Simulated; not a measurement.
# K2PdBr4: one candidate structure, part 3 of 3

Where does K2PdBr4 go from the start given, structure reported for this formula (P4/mmm, No. 123)?

DFT PBE, scalar-relativistic, plane waves, PAW.

**4. Changing settings: accuracy low, ecutwfc left out**

The input, input.yaml:

```yaml
crystal:
  lattice:
    - [7.5433296578, 0.0, 0.0]
    - [0.0, 7.5433296578, 0.0]
    - [0.0, 0.0, 4.4308452272]
  atoms:
    - { symbol: K, position: [0.5, 0.0, 0.5] }
    - { symbol: K, position: [0.0, 0.5, 0.5] }
    - { symbol: Pd, position: [0.0, 0.0, 0.0] }
    - { symbol: Br, position: [0.2316927126, 0.2316927126, 0.0] }
    - { symbol: Br, position: [0.7683072874, 0.2316927126, 0.0] }
    - { symbol: Br, position: [0.7683072874, 0.7683072874, 0.0] }
    - { symbol: Br, position: [0.2316927126, 0.7683072874, 0.0] }
kpoints:
  mp_grid: { grid: [4, 4, 6] }
hamiltonian:
  xc: pbe
scf:
  occupations: { method: gaussian, width: 0.02 }
output:
  forces: true
  eigenvalues: true
  stress: true
accuracy: low
```

Launch:

```console
> dft run input.yaml --threads 1 --pin off --max-ram 2560MiB --backend cpu --events-out ev --progress --plain --runs-dir out
```

Standard output:

```text
Warning: RAYON_NUM_THREADS=1 ignored (pool sized by the plan → 1); use --threads N
Engine: dft, aarch64-unknown-linux-gnu
Pseudopotentials: kind: paw
Pseudopotential: K, paw, valence charge 9, recommended cutoff 420 eV (normal), K.paw
Pseudopotential: Pd, paw, valence charge 18, recommended cutoff 420 eV (normal), Pd.paw
Pseudopotential: Br, paw, valence charge 7, recommended cutoff 420 eV (normal), Br.paw
Functional definition: PBE
  parameter kappa = 0.804
  parameter beta = 0.06672455060314922
  exchange = pbe_x(kappa = kappa, mu = beta*pi^2/3)
  correlation = pbe_c(beta = beta)
Crystal: 7 atoms, lattice volume = 252.123 Å³
Basis set: ecut = 420 eV, 4951 PW (Γ), exchange–correlation on 108×108×60 points (8 copies of the dense FFT grid, shifted against one another)
Bands: 39, of which v1, the nominal top of the filled ones, is band 32 counted from 1 (31 counted from 0)
Symmetry: 16 space group operations
Space group: P4/mmm (ITA 123), of the structure as read, at distance tolerance 6.3e-5 Å
k-points: 24 of 96
Non-local potential: K, projectors of the file, l = 0: 3, l = 1: 2, l = 2: 2
Non-local potential: Pd, projectors of the file, l = 0: 2, l = 1: 2, l = 2: 2, l = 3: 1
Non-local potential: Br, projectors of the file, l = 0: 2, l = 1: 2, l = 2: 2
PAW form: soft (Blöchl's): semilocal exchange-correlation on the pseudo side does not see the compensation charge
PAW one-centre angular grid: K, 110 points (default); XC on 64 Gauss nodes
PAW one-centre angular grid: Pd, 590 points (default); XC on 64 Gauss nodes
PAW one-centre angular grid: Br, 110 points (default); XC on 64 Gauss nodes
Initial density: superposition of atomic densities (neutral atoms: chi_scale 0, normalization atom), corrected by the library's trained network
Initial wavefunctions: pseudopotential atomic-orbital guess
Functional: x = pbe(κ = 0.804, μ = 0.2195149727645171), c = pbe(β = 0.06672455060314922)
SCF iter   1: F=—  HF=-21189.479635 eV  |F-HF|=—  |Δ(HF+E_count)|=         —  Δρ=5.80e-4  dr2=5.65e-4  ethr=1.77e-3  ⟨swp⟩=8.8  Hψ=4719  notcnv=0  defer=3
preconditioner: auto → Resta (q_TF=auto, 2.171 Å⁻¹)  ε∞=3.1  [insulator: Δε(μ)=1.198 eV  Ē_g=11.570 eV  σ=0.020 eV  W_gap=1.00  n_scr=38 (ndim 8)  ℏωp=16.9 eV  f_vac=0.151  D(μ)=0.00/eV (n_scr^D=0)  ε∞_Penn≈3.1]
SCF iter   2: F=—  HF=-21189.482805 eV  |F-HF|=—  |Δ(HF+E_count)|=   3.17e-3  Δρ=3.55e-4  dr2=2.98e-4  ethr=8.82e-7  ⟨swp⟩=3.1  Hψ=2565  notcnv=0  defer=52
SCF iter   3: F=—  HF=-21189.483079 eV  |F-HF|=—  |Δ(HF+E_count)|=   2.74e-4  Δρ=2.35e-4  dr2=1.03e-4  ethr=4.65e-7  ⟨swp⟩=2.0  Hψ=1356  notcnv=0  defer=28
automatic band count: iteration 3 solves 38 bands in place of 39: the levels show a gap, and the empty bands left out lie too high to hold charge; the band table lists the bands solved (type scf.n_extra_bands for more)
SCF iter   4: F=—  HF=-21189.483150 eV  |F-HF|=—  |Δ(HF+E_count)|=   7.08e-5  Δρ=9.61e-5  dr2=1.89e-5  ethr=1.60e-7  ⟨swp⟩=2.0  Hψ=1683  notcnv=0  defer=28
SCF iter   5: F=—  HF=-21189.483399 eV  |F-HF|=—  |Δ(HF+E_count)|=   2.50e-4  Δρ=2.56e-5  dr2=1.58e-6  ethr=2.96e-8  ⟨swp⟩=2.0  Hψ=1343  notcnv=0  defer=28
SCF iter   6: F=—  HF=-21189.483403 eV  |F-HF|=—  |Δ(HF+E_count)|=   3.42e-6  Δρ=7.12e-6  dr2=2.03e-7  ethr=2.47e-9  ⟨swp⟩=2.0  Hψ=1284  notcnv=0  defer=28
SCF iter   7: F=-21189.483403 eV  HF=-21189.483403 eV  |F-HF|=6.97e-9  |Δ(HF+E_count)|=   1.01e-7  Δρ=1.22e-6  dr2=8.99e-9  ethr=1.56e-10  ⟨swp⟩=11.0  Hψ=4197  notcnv=0
SCF 1 converged in 7 iterations: F = -21189.483403 eV  dr2 = 8.99e-9
SCF converged after 7 iterations
Free energy (F): -21189.483403 eV
Harris-Foulkes:  -21189.483403 eV  (|F-HF|=6.97e-9)
Internal energy: -21189.483403 eV  (E = F + TS)
E sigma→0 (E₀):  -21189.483403 eV
Fermi energy:    2.758943 eV
--- Per-component energies (eV) ---
  E_band       = -749.491103
  E_kinetic    = 1553.980516
  E_local      = -6845.385816  (includes V_loc(G=0)·N_el)
  E_nonlocal   = 523.873893
  E_hartree    = 2703.106464
  E_xc         = -1495.922378
  E_vxc        = -954.106671  (∫ρ·V_xc dr)
  E_paw        = -14300.984471  (= ΣΔE_a)
  E_vpaw       = -434.068270  (= ΣTr[D̂ρ^β])
  E_aug_tail   = 0.000223  (compensation charges beyond the density's cutoff)
  E_ewald      = -3328.151834
  E_smearing   = -0.000000  (= −TS)
  E_closure    = -0.000000  (closes the sum)
  Σ components = -21189.483403   (vs F -21189.483403, Δ=0.00e0)
--- Forces (eV/Å), atoms counted from 1 ---
  atom   1  K      0.00000000     0.00000000     0.00000000
  atom   2  K      0.00000000     0.00000000     0.00000000
  atom   3  Pd    -0.00000000     0.00000000     0.00000000
  atom   4  Br    -0.00049304    -0.00049304     0.00000000
  atom   5  Br     0.00049304    -0.00049304     0.00000000
  atom   6  Br     0.00049304     0.00049304     0.00000000
  atom   7  Br    -0.00049304     0.00049304     0.00000000
  max |Σ_I F_I| component: 1.39e-17 eV/Å
--- Stress (GPa, compression-positive) ---
       -0.013394       0.000000       0.000000
        0.000000      -0.013394       0.000000
        0.000000       0.000000      -0.003497
  P = ⅓ Tr σ = -0.0101 GPa (-0.101 kbar)
--- Band table (eV; the first three rows and the last of 24) ---
  k-point 0: bands = ["-81.0079", "-47.0500", "-47.0500", "-46.1388", "-26.6659", "-26.6652", "-11.8341", "-11.5336", "-11.5336", "-11.3318", "-10.1650", "-10.1650", "-10.1271", "-10.1213", "-10.0655", "-10.0655", "-1.8235", "-1.4480", "-1.3833", "-0.4217", "-0.4217", "0.1337", "0.1337", "0.6431", "1.2695", "1.2916", "1.2916", "1.3549", "1.4820", "1.7070", "2.0958", "2.0958", "4.1733", "5.8325", "7.2104", "8.4998", "8.4998", "8.6774"]
  k-point 1: bands = ["-81.0079", "-47.0500", "-47.0500", "-46.1389", "-26.6651", "-26.6644", "-11.8411", "-11.5069", "-11.5069", "-11.3216", "-10.1617", "-10.1617", "-10.1424", "-10.1166", "-10.0878", "-10.0878", "-1.7969", "-1.4425", "-1.3275", "-0.4175", "-0.4175", "0.0309", "0.0309", "0.3348", "1.0805", "1.2851", "1.2851", "1.3890", "1.6262", "1.7313", "2.0271", "2.0271", "4.1828", "6.2501", "7.4823", "8.1528", "8.8309", "8.8309"]
  k-point 2: bands = ["-81.0079", "-47.0500", "-47.0500", "-46.1390", "-26.6634", "-26.6629", "-11.8555", "-11.4502", "-11.4502", "-11.3012", "-10.1839", "-10.1571", "-10.1571", "-10.1335", "-10.1335", "-10.0945", "-1.7430", "-1.4311", "-1.2160", "-0.4096", "-0.4096", "-0.1686", "-0.1686", "-0.1426", "0.7413", "1.2742", "1.2742", "1.4644", "1.7810", "1.8726", "1.9136", "1.9136", "4.2020", "6.9583", "7.1557", "8.2306", "8.4877", "9.1938"]
  k-point 23: bands = ["-81.0079", "-47.0499", "-47.0499", "-46.1391", "-26.6624", "-26.6624", "-11.6999", "-11.4814", "-11.4814", "-11.3876", "-10.1716", "-10.1587", "-10.1558", "-10.1401", "-10.1215", "-10.1215", "-1.6902", "-1.3363", "-0.9855", "-0.3885", "-0.3885", "-0.0063", "-0.0063", "0.0171", "0.4982", "0.7510", "0.7510", "1.0128", "1.8027", "1.8027", "1.8342", "2.0680", "3.4900", "7.3176", "8.7655", "8.9713", "8.9713", "9.4065"]
```

It took 14 s on 1 thread of Arm Neoverse V1, shared host; peak memory 0.51 GiB.

```tsv
run	ending	energy change	pressure (GPa)	gap (eV)	force (eV/Å)	cycles	time
step 3	converged	0	0.0	1.20	0.00	-	90 s
variant	converged	0.0 meV/atom	0.0	1.20	0.00	7	14 s
```

The changed input (accuracy level) leaves the energy the same to the digits printed.

**5. Relaxation repeated from the new cell**

The input, input.yaml:

```yaml
crystal:
  lattice:
    - [7.5433296578, 0.0, 0.0]
    - [0.0, 7.5433296578, 0.0]
    - [0.0, 0.0, 4.4308452272]
  atoms:
    - { symbol: K, position: [0.5, 0.0, 0.5] }
    - { symbol: K, position: [0.0, 0.5, 0.5] }
    - { symbol: Pd, position: [0.0, 0.0, 0.0] }
    - { symbol: Br, position: [0.2316927126, 0.2316927126, 0.0] }
    - { symbol: Br, position: [0.7683072874, 0.2316927126, 0.0] }
    - { symbol: Br, position: [0.7683072874, 0.7683072874, 0.0] }
    - { symbol: Br, position: [0.2316927126, 0.7683072874, 0.0] }
basis:
  ecutwfc: 420
kpoints:
  mp_grid: { grid: [4, 4, 6] }
hamiltonian:
  xc: pbe
scf:
  occupations: { method: gaussian, width: 0.02 }
output:
  forces: true
  stress: true
  eigenvalues: true
relax:
  adjacent_minimum: "off"
  f_tol: 0.01
  max_steps: 80
  cell: { stress_tol: 0.05 }
```

Launch:

```console
> dft run input.yaml --threads 1 --pin off --max-ram 2560MiB --backend cpu --events-out ev --progress --plain --runs-dir out
```

Standard output (excerpt; [...] marks lines left out):

```text
Warning: RAYON_NUM_THREADS=1 ignored (pool sized by the plan → 1); use --threads N
[...]
[... 5 set-up lines as earlier in the session ...]
[...]
Crystal: 7 atoms, lattice volume = 252.123 Å³
[...]
  cell:  # Å, volume = 252.1232 Å³
    - [7.5433296578, 0.0, 0.0]
    - [0.0, 7.5433296578, 0.0]
    - [0.0, 0.0, 4.4308452272]
  atoms:
    - { symbol: K, position: [0.5, 0.0, 0.5] }
    - { symbol: K, position: [0.0, 0.5, 0.5] }
    - { symbol: Pd, position: [0.0, 0.0, 0.0] }
    - { symbol: Br, position: [0.2316927126, 0.2316927126, 0.0] }
    - { symbol: Br, position: [0.7683072873999999, 0.2316927126, 0.0] }
    - { symbol: Br, position: [0.7683072873999999, 0.7683072873999999, 0.0] }
    - { symbol: Br, position: [0.2316927126, 0.7683072873999999, 0.0] }
```

Run time: 35 s. Hardware: 1 thread of Arm Neoverse V1, shared host; peak memory 0.53 GiB.

Relaxation path:

```csv
step,E - E(step 1) (eV/cell),largest force component (eV/Å),pressure (GPa),volume (Å³)
1,0.0000,0.0005,-0.01,252.12
2,0.0000,0.0005,-0.01,252.12
```

Step 1 is the start. Step 2 repeats the geometry before it on a plane-wave basis chosen anew for that cell, so its energy need not be comparable with the rows above.

|  | before | after | change |
| --- | --- | --- | --- |
| a (Å) | 7.543 | 7.543 | 0.0 % |
| b (Å) | 7.543 | 7.543 | 0.0 % |
| c (Å) | 4.431 | 4.431 | 0.0 % |
| volume (Å³/atom) | 36.02 | 36.02 | 0.0 % |
| shortest distance (Å) | 2.472 | 2.472 | 0.0 % |
| space group (0.01 Å) | P4/mmm | P4/mmm | same |

The run keeps the 16 symmetry operations of the start, so it could not have lowered the symmetry.

**6. Results**

This closing draws on all 3 parts. Changes of volume or cell count from the first structure of part 1.

Formation energies count from the elements, computed with the same settings in runs not shown here.

```
                          quantity                                                                      value
                              cell  a = 7.543 Å, b = 7.543 Å, c = 4.431 Å, α = 90.00°, β = 90.00°, γ = 90.00°
                       space group                                                           P4/mmm (No. 123)
                            volume                                                              36.02 Å³/atom
                   gap on the mesh                                                                    1.20 eV
formation energy from the elements                                                             -1.191 eV/atom
```

What this shows: The space group stayed P4/mmm, and from the first guess the volume went from 33.79 to 36.02 Å³/atom. With -1.19 eV/atom it lies under the elements, which doesn't yet make it stable against other compounds of them.

These are semilocal Kohn-Sham gaps, which aren't the measured quantity. Such gaps usually fall short of the measured ones.
